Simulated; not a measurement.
# MnPSe3 (R-3): band structure with PBEsol

Aim: the band structure of MnPSe3 with PBEsol.

Program: an electronic-structure code. These are calculated values, not measurements. Logs are shortened: lines on timing, memory, paths and dates and some standing lists are left out, and cuts for length are marked.

**1. The structure**

The structure is trigonal, space group R-3 (No. 148). Conventional cell: a = 6.400 Å, b = 6.400 Å, c = 20.716 Å, α = 90.00°, β = 90.00°, γ = 120.00°. Se (site symmetry 1) has 1 P at 2.19 Å as nearest neighbours. Mn (site symmetry 3) has 6 Se at 2.73 to 2.74 Å as nearest neighbours. P (site symmetry 3) has 3 Se at 2.19 Å and 1 P at 2.22 Å as nearest neighbours.

The cell is a database's computed one.

**2. Band structure, PBEsol, collinear spin, ferromagnetic start**

input.yaml reads:

```yaml
crystal:
  lattice:
    - [3.1997804373, 1.8473940968, 6.9054975756]
    - [-3.1997804373, 1.8473940968, 6.9054975756]
    - [0.0, -3.6947881936, 6.9054975756]
  atoms:
    - { symbol: Se, position: [0.2505862, 0.91106699, 0.58485607] }
    - { symbol: Se, position: [0.91106699, 0.58485607, 0.2505862] }
    - { symbol: Se, position: [0.58485607, 0.2505862, 0.91106699] }
    - { symbol: Se, position: [0.7494138, 0.08893301, 0.41514393] }
    - { symbol: Se, position: [0.08893301, 0.41514393, 0.7494138] }
    - { symbol: Se, position: [0.41514393, 0.7494138, 0.08893301] }
    - { symbol: Mn, position: [0.16761714, 0.16761714, 0.16761714], spin: 4.0 }
    - { symbol: Mn, position: [0.83238286, 0.83238286, 0.83238286], spin: 4.0 }
    - { symbol: P, position: [0.44642061, 0.44642061, 0.44642061] }
    - { symbol: P, position: [0.55357939, 0.55357939, 0.55357939] }
hamiltonian:
  xc: pbesol
  pseudopotentials: { kind: paw }
magnetization:
  spin_polarized: true
kpoints:
  mp_grid: { grid: [5, 5, 5] }
  band_path:
    path:
      - [[0.0, 0.0, 0.0], [0.5, 0.0, 0.0], [0.5, 0.2143797947, -0.2143797947]]
      - [[0.7856202053, 0.5, 0.2143797947], [0.5, 0.5, 0.5], [0.0, 0.0, 0.0], [0.3571898974, 0.0, -0.3571898974]]
      - [[0.6428101026, 0.3571898974, 0.0], [0.5, 0.5, 0.0], [0.6428101026, 0.6428101026, 0.2143797947], [0.5, 0.5, 0.5]]
      - [[0.5, 0.0, 0.0], [0.7856202053, 0.3571898974, 0.3571898974]]
    npoints: 10
scf:
  occupations: { method: fermi_dirac, width: 0.05 }
  n_extra_bands: 25
output:
  forces: true
  stress: true
  eigenvalues: true
  fatbands: true
  write_density: true
  write_potential: true
  elf: true
  volumetric_format: npy
```

Potentials or basis: built-in PAW.

The run is started by

```sh
$ dft run input.yaml --threads 4 --pin off --max-ram 11264MiB --backend cpu --events-out ev --progress --plain --runs-dir out
```

The log of the run:

```text
Warning: RAYON_NUM_THREADS=4 ignored (pool sized by the plan → 4); use --threads N
scf.n_extra_bands = 25 over 68 filled bands (N_el = 136.0): the run solves 93 bands
Engine: dft, aarch64-unknown-linux-gnu
Pseudopotentials: kind: paw
Pseudopotential: Se, paw, valence charge 16, recommended cutoff 420 eV (normal), Se.paw
Pseudopotential: Mn, paw, valence charge 15, recommended cutoff 420 eV (normal), Mn.paw
Pseudopotential: P, paw, valence charge 5, recommended cutoff 420 eV (normal), P.paw
Functional definition: PBEsol
  exchange = pbesol_x
  correlation = pbesol_c
Crystal: 10 atoms, lattice volume = 244.921 Å³
Basis set: ecut = 420 eV, 4769 PW (Γ), exchange–correlation on 108×108×108 points (8 copies of the dense FFT grid, shifted against one another)
Bands: 93, of which v1, the nominal top of the filled ones, is band 68 counted from 1 (67 counted from 0)
Symmetry: 6 space group operations
[... 59 lines left out ...]
  E_aug_tail   = -0.003508  (compensation charges beyond the density's cutoff)
  E_ewald      = -12888.232221
  E_core_change = 6.482195  (= ΣΔE_core)
  E_smearing   = -0.016315  (= −TS)
  E_closure    = -0.000000  (closes the sum)
  Σ components = -41764.708833   (vs F -41764.708833, Δ=0.00e0)
--- Forces (eV/Å), atoms counted from 1 ---
  atom   1  Se    -0.33106952    -0.00116094    -0.15810735
  atom   2  Se     0.16452936     0.28729509    -0.15810735
  atom   3  Se     0.16654016    -0.28613415    -0.15810735
  atom   4  Se     0.33106952     0.00116094     0.15810735
  atom   5  Se    -0.16452936    -0.28729509     0.15810735
  atom   6  Se    -0.16654016     0.28613415     0.15810735
  atom   7  Mn     0.00000000     0.00000000    -0.00639247
  atom   8  Mn    -0.00000000    -0.00000000     0.00639247
  atom   9  P      0.00000000     0.00000000     0.05234088
  atom  10  P     -0.00000000    -0.00000000    -0.05234088
  max |Σ_I F_I| component: 5.67e-17 eV/Å
--- Stress (GPa, compression-positive) ---
       -1.498910      -0.000000      -0.000000
        0.000000      -1.498910       0.000000
       -0.000000       0.000000      -1.434985
  P = ⅓ Tr σ = -1.4776 GPa (-14.776 kbar)
--- Band table (eV; the first three rows and the last of 46) ---
  k-point 0 ↑: bands = ["-73.8632", "-73.8630", "-42.7480", "-42.7480", "-42.7453", "-42.7453", "-42.7217", "-42.7214", "-40.5807", "-40.5806", "-40.5802", "-40.5802", "-40.5802", "-40.5802", "-40.5144", "-40.5142", "-40.5142", "-40.5142", "-40.5141", "-40.5141", "-40.5126", "-40.5126", "-40.5125", "-40.5125", "-40.5121", "-40.5120", "-40.3435", "-40.3433", "-40.3433", "-40.3431", "-40.3431", "-40.3430", "-40.3418", "-40.3417", "-40.3415", "-40.3415", "-40.3415", "-40.3415", "-8.6667", "-7.4872", "-5.8923", "-5.8923", "-5.7348", "-5.7348", "-3.7090", "-1.6360", "0.6690", "1.2203", "1.2203", "1.8939", "1.8939", "2.9837", "3.6631", "3.9013", "3.9013", "3.9333", "3.9333", "4.1778", "4.6241", "4.6241", "4.7524", "4.7524", "4.8852", "4.8852", "4.9991", "5.0469", "5.2799", "6.0888", "6.0888", "6.7338", "6.7338", "7.2663", "7.2663", "8.4874", "8.9040", "9.6721", "9.6721", "10.2031", "11.0736", "11.0736", "11.3159", "11.6963", "12.5866", "12.5866", "12.6629", "12.6629", "13.6287", "13.7767", "15.3017", "15.3017", "15.5184", "15.5184", "15.6700"]
  k-point 1 ↑: bands = ["-73.8632", "-73.8630", "-42.7480", "-42.7478", "-42.7455", "-42.7453", "-42.7217", "-42.7214", "-40.5808", "-40.5807", "-40.5802", "-40.5802", "-40.5801", "-40.5801", "-40.5144", "-40.5142", "-40.5142", "-40.5142", "-40.5141", "-40.5141", "-40.5126", "-40.5126", "-40.5126", "-40.5126", "-40.5121", "-40.5120", "-40.3435", "-40.3433", "-40.3433", "-40.3431", "-40.3431", "-40.3430", "-40.3418", "-40.3417", "-40.3415", "-40.3415", "-40.3415", "-40.3415", "-8.6096", "-7.4476", "-6.0713", "-5.9240", "-5.7999", "-5.7834", "-3.5165", "-1.5708", "0.7866", "1.2428", "1.3984", "1.7092", "2.1473", "3.3519", "3.4940", "3.8075", "3.8600", "3.9560", "4.1352", "4.3083", "4.3808", "4.4425", "4.4642", "4.6046", "4.8028", "4.8735", "4.9242", "5.2441", "5.4006", "5.6372", "5.8902", "6.6476", "6.7603", "6.9473", "7.2603", "9.1358", "9.2120", "9.7117", "9.7411", "10.1751", "10.9547", "11.1076", "11.3526", "11.4046", "12.6019", "12.6150", "12.9130", "13.1249", "13.7997", "14.1531", "14.2731", "14.5727", "14.8739", "15.2339", "15.4218"]
  k-point 2 ↑: bands = ["-73.8632", "-73.8631", "-42.7481", "-42.7473", "-42.7460", "-42.7452", "-42.7216", "-42.7215", "-40.5809", "-40.5809", "-40.5802", "-40.5801", "-40.5800", "-40.5800", "-40.5144", "-40.5143", "-40.5142", "-40.5141", "-40.5141", "-40.5141", "-40.5127", "-40.5126", "-40.5126", "-40.5126", "-40.5120", "-40.5120", "-40.3435", "-40.3433", "-40.3433", "-40.3431", "-40.3431", "-40.3431", "-40.3417", "-40.3416", "-40.3416", "-40.3416", "-40.3415", "-40.3415", "-8.5054", "-7.3771", "-6.3377", "-5.9700", "-5.9160", "-5.8609", "-3.2319", "-1.4573", "0.9952", "1.3316", "1.6038", "1.8432", "2.5932", "2.9628", "3.5604", "3.6342", "3.7230", "3.8588", "3.9112", "4.0236", "4.2874", "4.3783", "4.5583", "4.7244", "4.7782", "4.8028", "4.9377", "5.2196", "5.3316", "5.5798", "5.8918", "6.3945", "6.6803", "7.1689", "7.1918", "9.1748", "9.3459", "9.5072", "9.9736", "10.0251", "10.3078", "11.2822", "11.5152", "11.7257", "12.2774", "12.6116", "13.0434", "13.7637", "13.8048", "14.0950", "14.2197", "14.3813", "14.8772", "14.9714", "15.5858"]
  k-point 22 ↓: bands = ["-69.2695", "-69.2692", "-40.5703", "-40.5703", "-40.5697", "-40.5697", "-40.5696", "-40.5696", "-40.5025", "-40.5024", "-40.5023", "-40.5023", "-40.5022", "-40.5022", "-40.5003", "-40.5003", "-40.5002", "-40.5002", "-40.4998", "-40.4997", "-40.3295", "-40.3293", "-40.3293", "-40.3292", "-40.3291", "-40.3291", "-40.3274", "-40.3274", "-40.3272", "-40.3272", "-40.3272", "-40.3272", "-38.2302", "-38.2299", "-38.2266", "-38.2262", "-38.2057", "-38.2046", "-8.4770", "-7.4399", "-5.9716", "-5.8509", "-5.7064", "-5.6740", "-3.3191", "-1.5223", "1.0663", "1.4842", "1.6150", "1.9321", "2.2757", "3.8589", "4.1839", "4.2687", "4.5336", "4.6859", "4.8081", "5.0712", "5.1408", "5.3145", "5.4030", "5.4913", "5.8279", "8.3559", "8.4367", "8.5926", "8.8790", "8.8934", "8.9464", "8.9853", "9.2870", "9.4498", "9.5537", "9.6483", "9.8081", "10.1002", "10.3700", "10.6547", "11.3218", "11.5084", "12.1378", "12.3800", "13.1903", "13.4201", "13.5713", "13.8919", "14.0505", "14.2538", "14.5474", "14.7782", "15.0217", "15.5791", "15.8226"]
```

bands.tsv:

```text
[... 118 lines left out ...]
```

rho_z.tsv:

```text
# z_ang	rho[e/angstrom^3]	rho_spin[e/angstrom^3]
# format = dft-planar-average/11
# lattice	3.199780437	1.847394097	6.905497576
# lattice	-3.199780437	1.847394097	6.905497576
# lattice	0.000000000	-3.694788194	6.905497576
# sites	10
# site	34	-2.113393511	-0.014888057	12.060515461
# site	34	1.043803320	1.837696497	12.060515461
# site	34	1.069590191	-1.822808440	12.060515461
# site	34	2.113393511	0.014888057	8.655977266
# site	34	-1.043803320	-1.837696497	8.655977266
# site	34	-1.069590191	1.822808440	8.655977266
# site	25	0.000000000	0.000000000	3.472439262
# site	25	0.000000000	-0.000000000	17.244053465
# site	15	0.000000000	-0.000000000	9.248269320
# site	15	0.000000000	0.000000000	11.468223407
0.000000	3.112301e-1	1.760309e-2
0.145034	3.351299e-1	1.872273e-2
0.290067	4.034265e-1	2.231617e-2
0.435101	5.018604e-1	2.907064e-2
0.580135	6.024742e-1	3.994017e-2
0.725168	6.750813e-1	5.552123e-2
[... 46 lines left out ...]
7.541750	4.034265e-1	2.231617e-2
7.686783	3.351299e-1	1.872273e-2
```

Wall time 1.8 min (4 threads of Arm Neoverse V2, shared host); peak memory 2.1 GiB.

What came out:

```yaml
Free_energy: -41764.7088 eV
Pressure: -1.5 GPa
Largest_force: 0.367 eV/Å
Band_gap_along_the_path: none (metal or under the smearing width)
Net_moment: 9.86 μB per cell
Absolute_moment: 9.86 μB per cell
Site_moments: Se +0.04; Mn +4.28; P +0.03 μB
```

Forces in eV/Å, atoms in the order of the input:
```
Se  -0.331 -0.001 -0.158
Se   0.165  0.287 -0.158
Se   0.167 -0.286 -0.158
Se   0.331  0.001  0.158
Se  -0.165 -0.287  0.158
Se  -0.167  0.286  0.158
Mn   0.000  0.000 -0.006
Mn   0.000  0.000  0.006
P    0.000  0.000  0.052
P    0.000  0.000 -0.052
```

Levels at the corners of the path, in eV from the Fermi level:
Spin up:
```
point  band 69  band 70  band 71  band 72  band 73  band 74  band 75  band 76  band 77  band 78
    Γ    -1.39    -0.75    -0.75    -0.21    -0.21     1.01     1.42     2.19     2.19     2.72
    L    -1.53    -1.08    -0.82    -0.37    -0.19     1.66     1.85     1.93     2.46     2.50
   B1    -1.39    -1.14    -0.78    -0.37    -0.02     1.20     1.63     2.07     2.32     2.61
    B    -1.39    -1.14    -0.78    -0.37    -0.02     1.20     1.63     2.07     2.32     2.61
    Z    -1.41    -0.98    -0.98    -0.23    -0.23     1.37     1.39     2.44     2.44     2.81
    Γ    -1.39    -0.75    -0.75    -0.21    -0.21     1.01     1.42     2.19     2.19     2.72
    X    -1.38    -1.18    -0.61    -0.51     0.03     1.14     1.62     2.07     2.22     2.62
    Q    -1.38    -1.18    -0.61    -0.51     0.03     1.14     1.62     2.07     2.22     2.62
    F    -1.73    -1.20    -0.85    -0.26    -0.14     1.53     1.86     2.13     2.62     2.77
   P1    -1.71    -1.09    -0.89    -0.28    -0.19     1.64     1.85     2.13     2.61     2.72
    Z    -1.41    -0.98    -0.98    -0.23    -0.23     1.37     1.39     2.44     2.44     2.81
    L    -1.53    -1.08    -0.82    -0.37    -0.19     1.66     1.85     1.93     2.46     2.50
    P    -1.71    -1.09    -0.89    -0.28    -0.19     1.64     1.85     2.13     2.61     2.72
```
Spin down:
| point | band 61 | band 62 | band 63 | band 64 | band 65 | band 66 |
| --- | --- | --- | --- | --- | --- | --- |
| Γ | -1.94 | -1.46 | -1.46 | 0.86 | 1.06 | 1.06 |
| L | -1.84 | -1.80 | -1.54 | 0.29 | 0.68 | 1.11 |
| B1 | -1.83 | -1.77 | -1.46 | 0.00 | 0.77 | 0.83 |
| B | -1.83 | -1.77 | -1.46 | 0.00 | 0.77 | 0.83 |
| Z | -1.97 | -1.50 | -1.50 | 0.89 | 1.06 | 1.06 |
| Γ | -1.94 | -1.46 | -1.46 | 0.86 | 1.06 | 1.06 |
| X | -1.78 | -1.75 | -1.41 | -0.05 | 0.74 | 0.83 |
| Q | -1.78 | -1.75 | -1.41 | -0.05 | 0.74 | 0.83 |
| F | -1.85 | -1.76 | -1.62 | 0.29 | 0.68 | 1.14 |
| P1 | -1.89 | -1.78 | -1.67 | 0.35 | 0.71 | 1.14 |
| Z | -1.97 | -1.50 | -1.50 | 0.89 | 1.06 | 1.06 |
| L | -1.84 | -1.80 | -1.54 | 0.29 | 0.68 | 1.11 |
| P | -1.89 | -1.78 | -1.67 | 0.35 | 0.71 | 1.14 |

Caveat: the magnetic or orbital state may not be the lowest; semilocal functionals often make such compounds metallic where correlation or magnetic order opens a gap, which also shifts bond lengths; only a ferromagnetic start was run, and an antiferromagnetic order may lie lower in energy; the PAW data sets come from PBE, with cores solved anew for the run's functional, which leaves a small shift of forces and pressure.

**3. The reference run**

An earlier run on the cell as given: functional PBEsol; potentials or basis built-in PAW; cutoff 420 eV (not typed: the program's choice for these potentials); k mesh 5 × 5 × 5; occupations fermi-dirac, width 0.05 eV; collinear spin, ferromagnetic start; starting moments [0.0, 0.0, 0.0, 0.0, 0.0, 0.0, 4.0, 4.0, 0.0, 0.0] μB.

- Pressure: -1.5 GPa
- Largest force: 0.367 eV/Å
- Band gap on the k mesh: 0.06 eV, indirect (least direct gap 0.08 eV)
- Net moment: 9.86 μB per cell
- Absolute moment: 9.86 μB per cell
- Site moments: Se +0.04; Mn +4.28; P +0.03 μB
